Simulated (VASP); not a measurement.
## TaSe2: equation of state with PBEsol

The system is TaSe2.

```xyz
3
Lattice="3.5098 0.0000 0.0000 -1.7549 3.0396 0.0000 0.0000 0.0000 6.5996" Properties=species:S:1:pos:R:3 pbc="T T T"
Ta    0.0000    0.0000    0.0000
Se    0.0000    2.0264    1.6275
Se    1.7549    1.0132    4.9721
```

The cell is a database's computed one.

```json
{
  "Program": "VASP 6.6.1",
  "Task": "equation of state",
  "Functional": "PBEsol",
  "Potentials or basis": "VASP PAW PBE potentials, release 64 (Ta_pv, Se)",
  "Cutoff": "520 eV",
  "k mesh": "9 × 9 × 4",
  "Occupations": "fermi-dirac, width 0.05 eV",
  "Spin": "no spin polarisation",
  "Ladder": "free",
  "Further INCAR settings": "ALGO = Normal; EDIFF = 1e-07; NBANDS = 18"
}
```

The equilibrium volume is 22.94 Å³/atom. The bulk modulus at fixed shape and positions is 108 GPa and the pressure derivative of the bulk modulus is 4.2.

Energy against volume, from the lowest point:
```csv
volume (Å³/atom),energy (meV/atom)
22.061,11.99
22.531,2.45
23.000,0.00
23.469,3.94
23.939,13.62
24.408,28.46
24.878,47.95
```

All runs of the series together: 3 min on 1 thread of Intel(R) Xeon(R) 6975P-C (Granite Rapids), with other jobs on the host.

Caveat: the cell was scaled at fixed shape and fractional positions, which overstates the stiffness of a crystal with free parameters, most of all of layers and chains; the PAW data sets were made with another functional, which shifts forces and pressure a little; this functional lacks dispersion, which binds the layers, so the pressure and a relaxed spacing across them are unreliable. The run has no spin-orbit coupling, so splittings on Ta are missing.
